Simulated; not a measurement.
NiPS3:

```
Ni S P
1.0
     2.90977   -5.04202    0.00000
     2.90977    5.04202    0.00000
    -1.92633    0.00000    6.62143
Ni S P
2 6 2
Direct
  0.66687 0.33313 0.00000
  0.33313 0.66687 0.00000
  0.92371 0.57795 0.77077
  0.42205 0.07629 0.22923
  0.73048 0.73048 0.22935
  0.26952 0.26952 0.77065
  0.57795 0.92371 0.77077
  0.07629 0.42205 0.22923
  0.94479 0.94479 0.83512
  0.05521 0.05521 0.16488
```

The cell is a database's computed one.

Alike in all runs: program unnamed; functional PBEsol; potentials or basis built-in PAW; cutoff 420 eV (not typed: the program's choice for these potentials); k mesh 6 × 6 × 4; occupations fermi-dirac, width 0.05 eV.

The same cell was started in several ways:

```csv
start,free energy over the lowest (meV/atom),net moment (μB),site or absolute moments (μB),gap
"collinear spin, random start of up to 1.18 μB",0.0,0.00,"Ni +1.09, -1.09; S -0.00, +0.00; P +0.00",0.62 eV
"collinear spin, ferrimagnetic start of up to 1 μB",0.0,0.00,"Ni +1.09, -1.09; S -0.00, +0.00; P -0.00",0.62 eV
"collinear spin, ferromagnetic start of up to 1 μB",22.3,3.69,Ni +1.17; S +0.11; P +0.02,none (metal or under the smearing width)
"collinear spin, antiferromagnetic start of up to 1 μB",0.0,0.00,"Ni +1.09, -1.09; S -0.00, +0.00; P +0.00",0.62 eV
"collinear spin, ferromagnetic start of up to 2.5 μB",22.3,3.69,Ni +1.17; S +0.11; P +0.02,none (metal or under the smearing width)
no spin polarisation,34.3,-,-,none (metal or under the smearing width)
```

The spin-polarised runs without a constraint all converged, yet they end up to 22 meV/atom apart: a converged run can sit in a state that isn't the lowest. Allowing spin polarisation gains 34 meV/atom. A still lower state may exist.

Caveats: the magnetic or orbital state may not be the lowest (some runs).

Run times: 6 timed runs behind this (PBEsol single point; inputs of 10 atoms) took 9.2 to 45 s of wall time each (median 42 s), on 4 threads of Arm Neoverse V2. Launch command: `dft run input.yaml --threads 4 --pin off --max-ram 11264MiB --backend cpu --events-out ev --progress --plain --runs-dir out`. The hosts were shared with other jobs. The program was a development build.
